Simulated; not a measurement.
Y₂Ti₂O₇: 47Ti nuclear quadrupole resonance

Cell: a Materials Project structure (computed, not necessarily an observed phase), taken as it stands.

```cif
data_Y2Ti2O7
_symmetry_space_group_name_H-M 'Fd-3m:1'
_symmetry_Int_Tables_number 227
_cell_length_a 10.1018
_cell_length_b 10.1018
_cell_length_c 10.1018
_cell_angle_alpha 90.000
_cell_angle_beta 90.000
_cell_angle_gamma 90.000
loop_
_atom_site_label
_atom_site_type_symbol
_atom_site_symmetry_multiplicity
_atom_site_Wyckoff_symbol
_atom_site_fract_x
_atom_site_fract_y
_atom_site_fract_z
Y Y 16 d 0.3750 0.3750 0.6250
Ti Ti 16 c 0.3750 0.3750 0.1250
O9 O 8 b 0.2500 0.2500 0.7500
O11 O 48 f 0.7500 0.5451 0.2500
```

One atom of each set is listed; the run and its k-mesh use a cell of 22 atoms with edges of 7.14, 7.14, 7.14 Å.

Level of theory: DFT, r2SCAN, plane waves and PAW, scalar-relativistic, 500 eV cutoff, Γ-centred 4×4×4 k-points, Fermi–Dirac smearing 0.02 eV.

47Ti: I = 5/2, Q = 302.0 mb (year-2017 value). Static lattice, zero field.

Q: The simulated lines lie at 4.82, 9.64 MHz. What are |C_Q|, η and |V_zz| at Ti?

A: For I = 5/2 and η = 0 the lines are 3|C_Q|/20 and twice that; η pulls their ratio below 2. Here |C_Q| = 32.1 MHz, η = 0.00 and |V_zz| = 4.40 × 10²¹ V/m². The calculation gives V_zz positive; the lines don't show the sign. The site has 6 O at 1.96 Å.

An axis of threefold or higher order runs through Ti, so V_zz lies along it and η is zero.

Timing: the run behind this (22 atoms in its input) took 20 s of wall time on one thread of AMD EPYC 9R45 (Zen 5). Launch command: `dft run input.yaml --threads 1 --pin off --max-ram 2560MiB --backend cpu --events-out ev --progress --plain --runs-dir out`. The host was shared with other jobs. The program was a development build.
